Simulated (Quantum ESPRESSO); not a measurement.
Fe:

```
Fe
1.0
     2.41537    0.00000    0.00000
     1.20126    2.35867    0.00000
     0.00726   -0.00016    4.27309
Fe
2
Direct
  0.13700 0.22948 0.25000
  0.86300 0.77052 0.75000
```

This isn't the form of Fe at room conditions, which is bcc.

* Program: Quantum ESPRESSO 7.5
* Task: single point
* Functional: PBEsol
* Potentials or basis: GBRV 1.5 PBEsol
* Cutoff: 762 eV
* Density cutoff: 6095 eV
* k mesh: 12 × 11 × 6
* Occupations: fermi-dirac, width 0.05 eV
* Spin: collinear spin, ferromagnetic start
* Starting moments: [3.0, 3.0] μB

On this cell: pressure -10.4 GPa; largest force 0.101 eV/Å; net moment 5.14 μB per cell; site moments Fe +2.59 μB; band gap on the k mesh none (metal or under the smearing width).

The same run follows on a disturbed copy (atoms moved at random, drawn with an rms of 0.05 Å):

```
CELL_PARAMETERS angstrom
2.41537 0.00000 0.00000
1.20126 2.35867 0.00000
0.00726 -0.00016 4.27309
ATOMIC_POSITIONS crystal
Fe 0.13124 0.23900 0.25477
Fe 0.86137 0.80432 0.74905
```

Q: What does the disturbed cell give?

A: The energy (extrapolated to zero smearing) moves by +0.1 meV/atom; pressure -10.4 GPa; largest force 0.222 eV/Å; net moment 5.15 μB per cell; site moments Fe +2.59 μB; band gap on the k mesh none (metal or under the smearing width).

Forces in eV/Å, atoms in the order of the input:
```
Fe  -0.055  0.039 -0.212
Fe   0.055 -0.039  0.212
```

Stress tensor (GPa, compression positive):
```
-10.31   0.65   0.09
  0.65 -10.97  -0.10
  0.09  -0.10  -9.86
```

Of two timed runs behind this (PBEsol single point; inputs of 2 atoms), the shorter needed 2.9 min of wall time and the longer 3.3 min, on 2 MPI ranks of Arm Neoverse V2. Launch command of the longer: `OMP_NUM_THREADS=1 mpirun -n 2 pw.x -nk 2 -in pw.in > pw.out`. The hosts were shared with other jobs.
